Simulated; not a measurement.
# MnPd (Pm-3m): notebook, part 2 of 2

Earlier steps stand in the parts before.

## (3) Single point, PBE, collinear spin, ferromagnetic start

Contents of input.yaml:

```yaml
crystal:
  lattice:
    - [3.11012508, 0.0, 0.0]
    - [0.0, 3.11012508, 0.0]
    - [0.0, 0.0, 3.11012508]
  atoms:
    - { symbol: Pd, position: [0.5, 0.5, 0.5] }
    - { symbol: Mn, position: [0.0, 0.0, 0.0], spin: 4.0 }
hamiltonian:
  xc: pbe
  pseudopotentials: { kind: paw }
magnetization:
  spin_polarized: true
kpoints:
  mp_grid: { grid: [9, 9, 9] }
scf:
  occupations: { method: gaussian, width: 0.012 }
output:
  forces: true
  stress: true
  eigenvalues: true
```

Potentials or basis: built-in PAW.

The run is started by

```console
$ dft run input.yaml --threads 2 --pin off --max-ram 5632MiB --backend cpu --events-out ev --progress --plain --runs-dir out
```

Standard output:

```text
Warning: RAYON_NUM_THREADS=2 ignored (pool sized by the plan → 2); use --threads N
Engine: dft, aarch64-unknown-linux-gnu
Pseudopotentials: kind: paw
Pseudopotential: Pd, paw, valence charge 18, recommended cutoff 420 eV (normal), Pd.paw
Pseudopotential: Mn, paw, valence charge 15, recommended cutoff 420 eV (normal), Mn.paw
Functional definition: PBE
  parameter kappa = 0.804
  parameter beta = 0.06672455060314922
  exchange = pbe_x(kappa = kappa, mu = beta*pi^2/3)
  correlation = pbe_c(beta = beta)
Crystal: 2 atoms, lattice volume = 30.084 Å³
Basis set: ecut = 420 eV, 619 PW (Γ), exchange–correlation on 48×48×48 points (8 copies of the dense FFT grid, shifted against one another)
Bands: 23, of which v1, the nominal top of the filled ones, is band 17 counted from 1 (16 counted from 0)
Symmetry: 48 space group operations
Space group: Pm-3m (ITA 221), of the structure as read, at distance tolerance 3.1e-5 Å
Magnetic group: BNS 221.92 (UNI 1594), of the structure as read, at distance tolerance 3.1e-5 Å
k-points: 35 of 729
Non-local potential: Pd, projectors of the file, l = 0: 2, l = 1: 2, l = 2: 2, l = 3: 1
Non-local potential: Mn, projectors of the file, l = 0: 3, l = 1: 2, l = 2: 3, l = 3: 1
PAW form: soft (Blöchl's): semilocal exchange-correlation on the pseudo side does not see the compensation charge
PAW one-centre angular grid: Pd, 590 points (default); XC on 64 Gauss nodes
PAW one-centre angular grid: Mn, 590 points (default); XC on 64 Gauss nodes
Initial density: superposition of atomic densities (chi_scale 0.1, normalization cell)
Starting moments: Σ|m| = 4 μB on 1 of 2 sites
Initial wavefunctions: pseudopotential atomic-orbital guess
Functional: x = pbe(κ = 0.804, μ = 0.2195149727645171), c = pbe(β = 0.06672455060314922)
SCF iter   1: F=—  HF=-10873.743792 eV  |F-HF|=—  |Δ(HF+E_count)|=         —  Δρ=1.36e-1 (↑8.35e-2 ↓1.36e-1)  dr2=1.99e1  dr2_m=3.12e-1  M=4.462 μB ∫|m|=4.477 μB  β_m=0.30  ethr=3.10e-3  ⟨swp⟩=5.3  Hψ=6165  notcnv=0
Mixer restart at iter 1: flushing history
[... 11 lines left out ...]
SCF iter  11: F=—  HF=-10871.999444 eV  |F-HF|=—  |Δ(HF+E_count)|=   1.93e-7  Δρ=1.71e-5 (↑1.71e-5 ↓9.61e-6)  dr2=1.05e-7  dr2_m=2.53e-8  M=4.298 μB ∫|m|=4.391 μB  β_m=0.90  ethr=2.02e-8  ⟨swp⟩=2.2  Hψ=2313  notcnv=0  defer=81
SCF iter  12: F=—  HF=-10871.999444 eV  |F-HF|=—  |Δ(HF+E_count)|=   3.98e-8  Δρ=1.73e-6 (↑1.50e-6 ↓1.73e-6)  dr2=1.90e-9  dr2_m=2.95e-10  M=4.298 μB ∫|m|=4.391 μB  β_m=0.95  ethr=3.19e-10  ⟨swp⟩=2.1  Hψ=2509  notcnv=0  defer=81
SCF iter  13: F=-10871.999444 eV  HF=-10871.999444 eV  |F-HF|=1.40e-10  |Δ(HF+E_count)|=  9.59e-10  Δρ=4.19e-7 (↑2.60e-7 ↓4.19e-7)  dr2=1.56e-10  dr2_m=4.12e-12  M=4.298 μB ∫|m|=4.391 μB  ethr=5.77e-12  ⟨swp⟩=5.0  Hψ=5336  notcnv=0
SCF 1 converged in 13 iterations: F = -10871.999444 eV  dr2 = 1.56e-10
SCF converged after 13 iterations
Magnetization: 4.2977 μB (18.6488 up, 14.3512 down)
Absolute magnetization: 4.3919 μB (∫|ρ↑−ρ↓|, with the PAW one-centre terms)
Spin contamination: 0.0992 ħ² per cell (⟨S²⟩ above its minimum at these occupations)
Per-site moments (μB) at R_I (Å): [(0.3149282178495648, 1.1110470228936828), (3.8694744335449354, 1.1110470228936828)]
Free energy (F): -10871.999444 eV
Harris-Foulkes:  -10871.999444 eV  (|F-HF|=1.40e-10)
Internal energy: -10871.999423 eV  (E = F + TS)
E sigma→0 (E₀):  -10871.999434 eV
Entropy (-TS):   -0.000021 eV (-0.011 meV/atom)
Fermi energy:    17.306990 eV
--- Per-component energies (eV) ---
  E_band       = -399.316917
  E_kinetic    = 814.320423
  E_local      = -3725.946246  (includes V_loc(G=0)·N_el)
  E_nonlocal   = 465.078593
  E_hartree    = 1518.407923
  E_xc         = -281.014910
  E_vxc        = -355.284269  (∫ρ·V_xc dr)
  E_paw        = -5054.399355  (= ΣΔE_a)
  E_vpaw       = -634.301152  (= ΣTr[D̂ρ^β])
  E_aug_tail   = 0.000203  (compensation charges beyond the density's cutoff)
  E_ewald      = -4608.446054
  E_smearing   = -0.000021  (= −TS)
  E_closure    = 0.000000  (closes the sum)
  Σ components = -10871.999444   (vs F -10871.999444, Δ=0.00e0)
--- Forces (eV/Å), atoms counted from 1 ---
  atom   1  Pd     0.00000000    -0.00000000     0.00000000
  atom   2  Mn    -0.00000000     0.00000000    -0.00000000
  max |Σ_I F_I| component: 3.14e-29 eV/Å
--- Stress (GPa, compression-positive) ---
        0.697842      -0.000000       0.000000
       -0.000000       0.697842       0.000000
        0.000000       0.000000       0.697842
  P = ⅓ Tr σ = 0.6978 GPa (6.978 kbar)
--- Band table (eV; the first three rows and the last of 70) ---
  k-point 0 ↑: bands = ["-67.5694", "-63.9334", "-33.2910", "-33.2910", "-33.2910", "-32.6393", "-32.6393", "-32.6393", "9.2697", "11.9137", "11.9137", "14.0425", "14.0425", "14.0425", "15.4966", "15.4966", "16.4888", "16.4888", "16.4888", "24.8966", "24.8966", "24.8966", "31.4138"]
  k-point 1 ↑: bands = ["-67.5690", "-63.9331", "-33.2952", "-33.2883", "-33.2883", "-32.6458", "-32.6413", "-32.6413", "9.4913", "12.0077", "12.0305", "14.0378", "14.0378", "14.1092", "15.3858", "15.5395", "16.2803", "16.2803", "16.4100", "23.6723", "25.3607", "25.3607", "31.3417"]
  k-point 2 ↑: bands = ["-67.5679", "-63.9326", "-33.3059", "-33.2812", "-33.2812", "-32.6625", "-32.6466", "-32.6466", "10.1253", "12.2796", "12.3306", "14.0391", "14.0391", "14.3024", "15.0703", "15.6616", "15.7924", "15.7924", "16.1861", "21.3822", "26.6066", "26.6066", "31.1461"]
  k-point 34 ↓: bands = ["-67.2713", "-59.7054", "-33.0268", "-33.0263", "-33.0263", "-28.5505", "-28.5505", "-28.5499", "13.0163", "13.0969", "13.0969", "15.6668", "15.6668", "16.2809", "16.8121", "16.8121", "19.7648", "19.7648", "23.5585", "24.8442", "24.8442", "25.3623", "26.2968"]
```

Run time: 2.5 s. Hardware: 2 threads of Arm Neoverse V2, shared host; peak memory 0.33 GiB.

What came out:

- Free energy: -10871.9994 eV
- Pressure: 0.7 GPa
- Band gap on the k mesh: none (metal or under the smearing width)
- Net moment: 4.30 μB per cell
- Absolute moment: 4.39 μB per cell
- Site moments: Pd +0.31; Mn +3.87 μB

Levels at points of the mesh, in eV from the Fermi level:
Spin up:
| k point | band 15 | band 16 | band 17 | band 18 | band 19 | band 20 | band 21 | band 22 | band 23 |
| --- | --- | --- | --- | --- | --- | --- | --- | --- | --- |
| (0.00, 0.00, 0.00) | -1.81 | -1.81 | -0.82 | -0.82 | -0.82 | 7.59 | 7.59 | 7.59 | 14.11 |
Spin down:
```
           k point  band 12  band 13  band 14  band 15  band 16  band 17
(0.00, 0.00, 0.00)    -2.44    -2.44    -2.44     1.19     1.19     2.23
```
